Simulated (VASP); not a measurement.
# NaNbSe2 (P6_3/mmc) in VASP: a series of runs

The runs below take NaNbSe2 through single point, with PBE.

Program: VASP 6.6.1. These are calculated values, not measurements. Logs are shortened: lines on timing, memory, paths and dates and some standing lists are left out, and cuts for length are marked.

### Step 1. The structure

It takes space group P6_3/mmc (No. 194, hexagonal). Conventional cell: a = 3.476 Å, b = 3.476 Å, c = 15.366 Å, α = 90.00°, β = 90.00°, γ = 120.00°. Nb (site symmetry -6m2) has 6 Se at 2.61 Å as nearest neighbours. Around Se (site symmetry 3m) lie 3 Nb at 2.61 Å and 3 Na at 2.95 Å. Na (site symmetry -3m) is surrounded by 6 Se at 2.95 Å.

### Step 2. Single point, PBE

File INCAR:

```
SYSTEM = NaNbSe2
PREC = Accurate ; ENCUT = 520
EDIFF = 1E-6 ; ISMEAR = 0
SIGMA = 0.1 ; LREAL = .FALSE.
LASPH = .TRUE. ; NELM = 100
ALGO = Normal ; ISIF = 2
LWAVE = .FALSE. ; LCHARG = .FALSE.
GGA = PE ; NBANDS = 42
```

File KPOINTS:

```
Automatic mesh
0
G
  9 9 2
  0 0 0
```

File POSCAR:

```
NaNbSe2
3.476
    1.000000000000      0.000000000000      0.000000000000
   -0.500000000000      0.866025403797      0.000000000000
    0.000000000000      0.000000000000      4.420598388953
Nb Se Na
2 4 2
Direct
    0.0000000000      0.0000000000      0.7500000000
    0.0000000000      0.0000000000      0.2500000000
    0.6666666667      0.3333333333      0.8590000000
    0.3333333333      0.6666666667      0.3590000000
    0.6666666667      0.3333333333      0.6410000000
    0.3333333333      0.6666666667      0.1410000000
    0.0000000000      0.0000000000      0.5000000000
    0.0000000000      0.0000000000      0.0000000000
```

Potentials or basis: VASP PAW PBE potentials, release 64 (Nb_sv, Se, Na_pv).

Run with:

```bash
cat potpaw_PBE.64/Nb_sv/POTCAR potpaw_PBE.64/Se/POTCAR potpaw_PBE.64/Na_pv/POTCAR > POTCAR
mpirun -np 1 vasp_std > vasp.out
```

OUTCAR:

```text
SYSTEM = NaNbSe2
   PREC = Accurate
   ENCUT = 520
   EDIFF = 1E-6
   ISMEAR = 0
   LREAL = .FALSE.
   LASPH = .TRUE.
   NELM = 100
   ISIF = 2
   GGA = PE

 ion  position               nearest neighbor table
   1  0.000  0.000  0.750-   3 2.61   5 2.61   3 2.61   5 2.61   3 2.61   5 2.61
   2  0.000  0.000  0.250-   4 2.61   6 2.61   4 2.61   6 2.61   4 2.61   6 2.61
   3  0.667  0.333  0.859-   1 2.61   1 2.61   1 2.61
   4  0.333  0.667  0.359-   2 2.61   2 2.61   2 2.61
   5  0.667  0.333  0.641-   1 2.61   1 2.61   1 2.61
   6  0.333  0.667  0.141-   2 2.61   2 2.61   2 2.61
   7  0.000  0.000  0.500-
   8  0.000  0.000  0.000-

  LATTYP: Found a hexagonal cell.
 ALAT       =     3.4760000000
 C/A-ratio  =     4.4205983890

  Lattice vectors:

 A1 = (   3.4760000000,   0.0000000000,   0.0000000000)
 A2 = (  -1.7380000000,   3.0103043036,   0.0000000000)
 A3 = (   0.0000000000,   0.0000000000,  15.3660000000)

Analysis of symmetry for initial positions (statically):
=====================================================================
 Subroutine PRICEL returns:
 Original cell was already a primitive cell.

 Routine SETGRP: Setting up the symmetry group for a
 hexagonal supercell.

 Subroutine GETGRP returns: Found 24 space group operations
 (whereof 12 operations were pure point group operations)
 out of a pool of 24 trial point group operations.

The static configuration has the point symmetry D_3d.
 The point group associated with its full space group is D_6h.

Analysis of symmetry for dynamics (positions and initial velocities):
=====================================================================
 Subroutine PRICEL returns:
 Original cell was already a primitive cell.

 Routine SETGRP: Setting up the symmetry group for a
 hexagonal supercell.

 Subroutine GETGRP returns: Found 24 space group operations
 (whereof 12 operations were pure point group operations)
 out of a pool of 24 trial point group operations.

The dynamic configuration has the point symmetry D_3d.
 The point group associated with its full space group is D_6h.

 Subroutine INISYM returns: Found 24 space group operations
 (whereof 12 operations are pure point group operations),
 and found     1 'primitive' translations

----------------------------------------------------------------------------------------

                                     Primitive cell

  volume of cell :     160.7870

  direct lattice vectors                    reciprocal lattice vectors
     3.476000000  0.000000000  0.000000000     0.287686997  0.166096165  0.000000000
    -1.738000000  3.010304304  0.000000000     0.000000000  0.332192330  0.000000000
     0.000000000  0.000000000 15.366000000     0.000000000  0.000000000  0.065078745

  length of vectors
     3.476000000  3.476000000 15.366000000     0.332192330  0.332192330  0.065078745

  position of ions in fractional coordinates (direct lattice)
     0.000000000  0.000000000  0.750000000
     0.000000000  0.000000000  0.250000000
     0.666666667  0.333333333  0.859000000
     0.333333333  0.666666667  0.359000000
     0.666666667  0.333333333  0.641000000
     0.333333333  0.666666667  0.141000000
     0.000000000  0.000000000  0.500000000
     0.000000000  0.000000000  0.000000000

  ion indices of the primitive-cell ions
   primitive index   ion index
                 1           1
                 2           2
                 3           3
                 4           4
                 5           5
                 6           6
                 7           7
                 8           8

----------------------------------------------------------------------------------------

 KPOINTS: Automatic mesh

Automatic generation of k-mesh.
 Grid dimensions read from file:
 generate k-points for:    9    9    2

 Generating k-lattice:

  Cartesian coordinates                     Fractional coordinates (reciprocal lattice)
     0.031965222  0.018455129  0.000000000     0.111111111 -0.000000000  0.000000000
     0.000000000  0.036910259  0.000000000     0.000000000  0.111111111  0.000000000
     0.000000000  0.000000000  0.032539373     0.000000000  0.000000000  0.500000000

  Length of vectors
     0.036910259  0.036910259  0.032539373

  Shift w.r.t. Gamma in fractional coordinates (k-lattice)
     0.000000000  0.000000000  0.000000000

 Subroutine IBZKPT returns following result:
 ===========================================

 Found     24 irreducible k-points:

 Following reciprocal coordinates:
            Coordinates               Weight
  0.000000  0.000000  0.000000      1.000000
  0.111111 -0.000000  0.000000      6.000000
  0.222222 -0.000000  0.000000      6.000000
  0.333333 -0.000000  0.000000      6.000000
  0.444444 -0.000000  0.000000      6.000000
  0.111111  0.111111  0.000000      6.000000
[... 16 lines left out ...]
  0.333333  0.222222  0.500000     12.000000
  0.333333  0.333333  0.500000      2.000000
   k-points           NKPTS =     24   k-points in BZ     NKDIM =     24   number of bands    NBANDS=     42
   number of dos      NEDOS =    301   number of ions     NIONS =      8
   total plane-waves  NPLWV =  94080
   dimension x,y,z NGX =    28 NGY =   28 NGZ =  120
   dimension x,y,z NGXF=    56 NGYF=   56 NGZF=  240
   ions per type =               2   4   2
   NGX,Y,Z   is equivalent  to a cutoff of  13.39, 13.39, 12.98 a.u.
   NGXF,Y,Z  is equivalent  to a cutoff of  26.78, 26.78, 25.97 a.u.
 SYSTEM =  NaNbSe2
   PREC   = accura    normal or accurate (medium, high low for compatibility)
   ISTART =      0    job   : 0-new  1-cont  2-samecut
   ICHARG =      2    charge: 1-file 2-atom 10-const
   ISPIN  =      1    spin polarized calculation?
   LNONCOLLINEAR =      F non collinear calculations
   LSORBIT =      F    spin-orbit coupling
   LASPH  =      T    aspherical Exc in radial PAW
   ENCUT  =  520.0 eV  38.22 Ry    6.18 a.u.   6.46  6.46 28.57*2*pi/ulx,y,z
   NELM   =    100;   NELMIN=  2; NELMDL= -5     # of ELM steps
   EDIFF  = 0.1E-05   stopping-criterion for ELM
   LREAL  =      F    real-space projection
   EDIFFG = 0.1E-04   stopping-criterion for IOM
   NSW    =      0    number of steps for IOM
   IBRION =     -1    ionic relax: 0-MD 1-quasi-New 2-CG
   NFREE  =      0    steps in history (QN), initial steepest desc. (CG)
   ISIF   =      2    stress and relaxation
   ISYM   =      2    0-nonsym 1-usesym 2-fastsym
   POTIM  = 0.5000    time-step for ionic-motion
   TEBEG  =    0.0;   TEEND  =   0.0 temperature during run
   PSTRESS=    0.0 pullay stress
   NELECT =      64.0000    total number of electrons
   NUPDOWN=      -1.0000    fix difference up-down
   EMIN   =  10.00;   EMAX   =-10.00  energy-range for DOS
   EFERMI =   0.00;   METHOD = LEGACY
   ISMEAR =     0;   SIGMA  =   0.10  broadening in eV -4-tet -1-fermi 0-gaus
   EFERMI_NEDOS =   21; number of points for ismear=-14 and -15
   IALGO  =     38    algorithm
   IMIX   =      4    mixing-type and parameters
     AMIX     =   0.40;   BMIX     =  1.00
     AMIX_MAG =   1.60;   BMIX_MAG =  1.00
  volume/ion in A,a.u.               =      20.10       135.63
  Fermi-wavevector in a.u.,A,eV,Ry     =   1.204253  2.275709 19.731521  1.450226
  Thomas-Fermi vector in A             =   2.339984
   LORBIT       =      0    0 simple, 1 ext, 2 COOP (PROOUT), +10 PAW based schemes
   GGA     = PE    functional components
   LHFCALC =     F    Hartree Fock is set to
   AEXX    =    0.0000 exact exchange contribution
   IVDW    =     0    specifies the selected vdW correction
   LEPSILON=     F    determine dielectric tensor
   LRPA    =     F    only Hartree local field effects (RPA)
 non-spin polarized calculation
 Gauss-broadening in eV      SIGMA  =   0.10
  energy-cutoff  :      520.00
  volume of cell :      160.79
 maximum number of plane-waves:      4366
 NGX is ok and might be reduce to    28
   NGX = 13   NGY = 13   NGZ = 57

 number of electron      64.0000017 magnetization

 Free energy of the ion-electron system (eV)
  ---------------------------------------------------
  ext. energy  EPLUGINS =         0.00000000
  ---------------------------------------------------
  free energy    TOTEN  =       -45.11070846 eV

  energy without entropy =      -45.11070651  energy(sigma->0) =      -45.11070749

 E-fermi :   6.4571     XC(G=0): -10.1157

 val. band max:        6.1771120300   @ k =   0.3333   0.3333   0.5000
 cond. band min:       6.7463486665   @ k =   0.2222   0.1111   0.0000
 fundamental gap:      0.5692366365
 Fermi energy:         6.4571275394

 k-point     1 :       0.0000    0.0000    0.0000
  band No.  band energies     occupation
      1     -49.1161      2.00000
      2     -49.1161      2.00000
      3     -25.2600      2.00000
      4     -25.2600      2.00000
      5     -25.0770      2.00000
      6     -25.0770      2.00000
[... 34 lines left out ...]
     41       8.7479      0.00000
     42       9.7395      0.00000

 k-point     2 :       0.1111   -0.0000    0.0000
  band No.  band energies     occupation
      1     -49.1137      2.00000
      2     -49.1137      2.00000
      3     -25.2534      2.00000
      4     -25.2534      2.00000
      5     -25.1065      2.00000
      6     -25.1065      2.00000
[... 34 lines left out ...]
     41       9.5883      0.00000
     42      10.1179      0.00000

 k-point     3 :       0.2222   -0.0000    0.0000
  band No.  band energies     occupation
      1     -49.1076      2.00000
      2     -49.1076      2.00000
      3     -25.2368      2.00000
      4     -25.2367      2.00000
      5     -25.1805      2.00000
      6     -25.1805      2.00000
[... 34 lines left out ...]
     41      10.0719      0.00000
     42      10.6816      0.00000

 k-point     4 :       0.3333   -0.0000    0.0000
  band No.  band energies     occupation
      1     -49.1006      2.00000
      2     -49.1006      2.00000
      3     -25.2633      2.00000
      4     -25.2633      2.00000
      5     -25.2177      2.00000
      6     -25.2177      2.00000
[... 844 lines left out ...]
     41      11.0318      0.00000
     42      11.0464      0.00000

 k-point    23 :       0.3333    0.2222    0.5000
  band No.  band energies     occupation
      1     -49.0941      2.00000
      2     -49.0941      2.00000
      3     -25.2880      2.00000
      4     -25.2880      2.00000
      5     -25.1999      2.00000
      6     -25.1999      2.00000
[... 34 lines left out ...]
     41      10.7217      0.00000
     42      10.7236      0.00000

 k-point    24 :       0.3333    0.3333    0.5000
  band No.  band energies     occupation
      1     -49.0929      2.00000
      2     -49.0929      2.00000
      3     -25.2669      2.00000
      4     -25.2669      2.00000
      5     -25.2290      2.00000
      6     -25.2290      2.00000
[... 34 lines left out ...]
     41      10.8656      0.00000
     42      10.8701      0.00000

------------------------ aborting loop because EDIFF is reached ----------------------------------------

  FORCE on cell =-STRESS in cart. coord.  units (eV):
  Direction    XX          YY          ZZ          XY          YZ          ZX
  --------------------------------------------------------------------------------------
  -------------------------------------------------------------------------------------
  Total        4.1577741      4.1577741     -0.3913215      0.0000000      0.0000000     -0.0000000
  in kB       41.4305284     41.4305284     -3.8993597      0.0000000      0.0000000     -0.0000000
  external PRESSURE =      26.3205657 kB  Pullay stress =       0.0000000 kB

 VOLUME and BASIS-vectors are now :
 -----------------------------------------------------------------------------
  energy-cutoff  :      520.00
  volume of cell :      160.79
      direct lattice vectors                 reciprocal lattice vectors
     3.476000000  0.000000000  0.000000000     0.287686997  0.166096165  0.000000000
    -1.738000000  3.010304304  0.000000000     0.000000000  0.332192330  0.000000000
     0.000000000  0.000000000 15.366000000     0.000000000  0.000000000  0.065078745

 POSITION                                       TOTAL-FORCE (eV/Angst)
 -----------------------------------------------------------------------------------
      0.00000      0.00000     11.52450        -0.000000      0.000000      0.000000
      0.00000      0.00000      3.84150         0.000000     -0.000000      0.000000
      1.73800      1.00343     13.19939         0.000000     -0.000000      0.058577
     -0.00000      2.00687      5.51639        -0.000000      0.000000      0.058577
      1.73800      1.00343      9.84961         0.000000     -0.000000     -0.058577
     -0.00000      2.00687      2.16661        -0.000000      0.000000     -0.058577
      0.00000      0.00000      7.68300         0.000000      0.000000      0.000000
      0.00000      0.00000      0.00000         0.000000      0.000000      0.000000
 -----------------------------------------------------------------------------------
    total drift:                               -0.000000      0.000000      0.000000

  FREE ENERGIE OF THE ION-ELECTRON SYSTEM (eV)
  ---------------------------------------------------
  free  energy   TOTEN  =       -45.1107084603 eV

  energy  without entropy=      -45.1107065128  energy(sigma->0) =      -45.11070749
```

Wall time 3.4 min (1 thread of Intel Xeon Platinum 8375C at 2.90GHz (Ice Lake), shared host); peak memory 0.37 GiB.

Results:

```
Free energy            : -45.1107 eV
Pressure               : 2.6 GPa
Largest force          : 0.059 eV/Å
Band gap on the k mesh : 0.57 eV, indirect (least direct gap 1.15 eV)
```

Forces on the atoms (eV/Å):
```
Nb   0.000  0.000  0.000
Nb   0.000  0.000  0.000
Se   0.000  0.000  0.059
Se   0.000  0.000  0.059
Se   0.000  0.000 -0.059
Se   0.000  0.000 -0.059
Na   0.000  0.000  0.000
Na   0.000  0.000  0.000
```

Stress tensor (GPa, compression positive):
```
 4.14  0.00  0.00
 0.00  4.14  0.00
 0.00  0.00 -0.39
```

Caveat: an odd mesh through Γ misses points on the zone boundary, where band edges often lie.

### Step 3. Single point, PBE

File run.py:

```python
from ase.calculators.vasp import Vasp
from ase.dft.bandgap import bandgap
from ase.io import read

atoms = read('NaNbSe2.xyz')
calc = Vasp(
    directory='calc',
    xc='pbe',
    pp='PBE',
    setups='recommended',
    prec='Accurate',
    encut=520,
    ediff=1e-07,
    ismear=0,
    sigma=0.1,
    lreal=False,
    lasph=True,
    nelm=100,
    algo='Normal',
    isif=2,
    lwave=False,
    lcharg=True,
    lelf=True,
    lvhar=True,
    kpts=[9, 9, 2],
    gamma=True,
)
atoms.calc = calc

print('energy (eV):', atoms.get_potential_energy())
print('free energy (eV):', atoms.get_potential_energy(force_consistent=True))
print('forces (eV/A):')
print(atoms.get_forces())
print('stress (eV/A^3, Voigt):', atoms.get_stress())
print('Fermi level (eV):', calc.get_fermi_level())
gap, top, bottom = bandgap(calc)
print('band gap (eV):', gap, 'from (spin, k, band)', top, 'to', bottom)
```

File NaNbSe2.xyz:

```xyz
8
Lattice="3.4760000000 0.0000000000 0.0000000000 -1.7380000000 3.0103043036 0.0000000000 0.0000000000 0.0000000000 15.3660000000" Properties=species:S:1:pos:R:3 pbc="T T T"
Nb     0.0000000000      0.0000000000     11.5245000000
Nb     0.0000000000      0.0000000000      3.8415000000
Se     1.7380000002      1.0034347678     13.1993940000
Se    -0.0000000002      2.0068695358      5.5163940000
Se     1.7380000002      1.0034347678      9.8496060000
Se    -0.0000000002      2.0068695358      2.1666060000
Na     0.0000000000      0.0000000000      7.6830000000
Na     0.0000000000      0.0000000000      0.0000000000
```

Potentials or basis: VASP PAW PBE potentials, release 64 (Nb_sv, Se, Na_pv).

Run with:

```bash
python run.py
```

Wall time 3.4 min (1 thread of Intel Xeon Platinum 8375C at 2.90GHz (Ice Lake), shared host); peak memory 0.37 GiB.

The run converged. Its results:

- Free energy: -45.1107 eV
- Pressure: 2.6 GPa
- Largest force: 0.059 eV/Å
- Band gap on the k mesh: 0.57 eV, indirect (least direct gap 1.15 eV)

Forces on the atoms (eV/Å):
```
Nb   0.000  0.000  0.000
Nb   0.000  0.000  0.000
Se   0.000  0.000  0.059
Se   0.000  0.000  0.059
Se   0.000  0.000 -0.059
Se   0.000  0.000 -0.059
Na   0.000  0.000  0.000
Na   0.000  0.000  0.000
```

Stress tensor (GPa, compression positive):
```
 4.14  0.00  0.00
 0.00  4.14  0.00
 0.00  0.00 -0.39
```

Levels at points of the mesh, in eV from the valence-band top:
```
           k point  band 29  band 30  band 31  band 32  band 33  band 34  band 35  band 36
(0.00, 0.00, 0.00)    -1.62    -1.62    -1.04    -0.05     2.13     2.14     2.19     2.20
(0.00, 0.00, 0.50)    -1.63    -1.63    -0.43    -0.43     2.15     2.15     2.17     2.19
```

Caveat: an odd mesh through Γ misses points on the zone boundary, where band edges often lie.

### Step 4. For comparison

An earlier run on the cell as given: functional PBE; potentials or basis VASP PAW PBE potentials, release 64 (Nb_sv, Se, Na_pv); cutoff 520 eV; k mesh 9 × 9 × 2; occupations fermi-dirac, width 0.05 eV; no spin polarisation.

- Pressure: 2.6 GPa
- Largest force: 0.059 eV/Å
- Band gap on the k mesh: 0.57 eV, indirect (least direct gap 1.15 eV)
